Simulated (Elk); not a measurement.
## N K-edge absorption of HoN

```yaml
crystal:
  lattice:
    - [0.00000, 2.43500, 2.43500]
    - [2.43500, 0.00000, 2.43500]
    - [2.43500, 2.43500, 0.00000]
  atoms:
    - { symbol: Ho, position: [0.00000, 0.00000, 0.00000] }
    - { symbol: N, position: [0.50000, 0.50000, 0.50000] }
```

Atom numbers follow the list: Ho1, N2.

The cell is COD entry 1537714, as deposited and not checked against the literature; nothing was relaxed.

Semilocal functionals without a Hubbard term describe localised f shells poorly; where the shell is localised, the real material differs.

Runs of this kind can end on a higher state of the open shell or of the magnetic order, so this needn't be the ground state of the method.

No spin–orbit coupling, which matters for the heavy atoms here.

Theory: DFT, PBE, all-electron APW+lo, Dirac cores, scalar-relativistic bands in Elk 11.2.3 with local patches.

Numerical set-up: a Γ-centred 10×10×10 k mesh, Fermi–Dirac smearing of 0.272 eV, R·Kmax = 8 on the mean sphere radius, lmax = 10, spin-polarised from start moments Ho1 up, ending with a cell moment of 3.95 μB; no run of a second program bears this one out, and levels, gaps and moments can depend on Elk's basis and start.

The N 1s shell is put among the bands by a local orbital, and Im ε is summed over dipole transitions between independent particles: no core hole and no many-body shifts, Lorentzian width 0.27 eV, then smoothed by a Gaussian of σ = 0.45 eV. The mean is that of the xx, yy and zz components. Energies count from the threshold (the core level to the lowest empty state), 375 eV on the Kohn–Sham scale; measured edges lie higher. Heights depend on the basis, and the smearing of the occupations adds weight just under the threshold. Peak positions grow less certain, by 1 to 2 eV, past some 12 eV over an onset, and fine ripples come from the finite k mesh.

Intensity scaled to 100 at the maximum of the mean:

```tsv
E − threshold (eV)	mean
-1.4	4
-0.8	8
-0.1	16
0.5	24
1.1	22
1.8	20
2.4	24
3.0	30
3.7	38
4.3	45
4.9	57
5.6	71
6.2	81
6.8	74
7.5	61
8.1	54
8.8	51
9.4	57
10.0	78
10.7	98
11.3	93
11.9	77
12.6	67
13.2	50
13.8	33
14.5	25
15.1	26
15.7	28
16.4	32
17.0	34
17.6	21
```

**Question.** List the distinct peaks of the mean spectrum (prominence of 5 units or more within this range), on the full energy grid.

**Answer.** 6.2 eV (81), 10.8 eV (100), 16.8 eV (34).

The Elk run behind this (2 atoms in its input) took 9.3 min on one thread (processor not recorded).
